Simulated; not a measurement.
CuO (Tenorite): equation of state with BLYP+D3(BJ)

CuO (Tenorite):

```
CELL_PARAMETERS angstrom
2.34185 -1.71130 0.00000
2.34185 1.71130 0.00000
-0.85003 0.00000 5.05787
ATOMIC_POSITIONS crystal
Cu 0.50000 0.00000 0.50000
Cu 0.00000 0.50000 0.00000
O 0.41840 0.58160 0.75000
O 0.58160 0.41840 0.25000
```

```yaml
Program: an electronic-structure code
Task: equation of state
Functional: BLYP
Dispersion: D3(BJ)
Potentials_or_basis: built-in PAW
Cutoff: 420 eV
Density_cutoff: 1680 eV
k_mesh: 10 × 10 × 5
Occupations: fermi-dirac, width 0.05 eV
Spin: no spin polarisation
```

```yaml
Equilibrium_volume: 10.30 Å³/atom
Bulk_modulus_at_fixed_shape_and_positions: 167 GPa
Pressure_derivative_of_the_bulk_modulus: 4.7
```

Energy against volume, from the lowest point:
```csv
volume (Å³/atom),energy (meV/atom)
9.527,35.19
9.730,18.38
9.932,7.32
10.135,1.38
10.338,0.00
10.540,2.73
10.743,9.10
```

All runs of the series together: 45 s on 2 threads of Arm Neoverse V1, with other jobs on the host.

Caveat: the potentials were made for another functional, which shifts forces and pressure; the cell was scaled at fixed shape and fractional positions, which overstates the stiffness of a crystal with free parameters, most of all of layers and chains; the run has no spin polarisation.
